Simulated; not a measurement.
The system is In2Au.

```
Au In
1.0
     0.00000    3.25100    3.25100
     3.25100    0.00000    3.25100
     3.25100    3.25100    0.00000
Au In
1 2
Direct
  0.00000 0.00000 0.00000
  0.75000 0.75000 0.75000
  0.25000 0.25000 0.25000
```

Base run:

* Program: an electronic-structure code
* Functional: PBEsol
* Potentials or basis: all-electron LAPW, scalar-relativistic
* Cutoff: 240 eV (chosen from the basis error)
* Basis error allowed: 0.002 eV/atom
* k mesh: 7 × 7 × 7
* Occupations: fermi-dirac, width 0.05 eV
* Spin: no spin polarisation

Its results: pressure 1.5 GPa.

The run is repeated on the same cell with these changes: functional from PBEsol to r2SCAN. What comes out?

Pressure 2.5 GPa.

Of two timed runs behind this (inputs of 3 atoms), the shorter took 20 s of wall time and the longer 23 s, on 2 threads of Arm Neoverse V1. The hosts were shared, so the times are rough. The program was a development build.
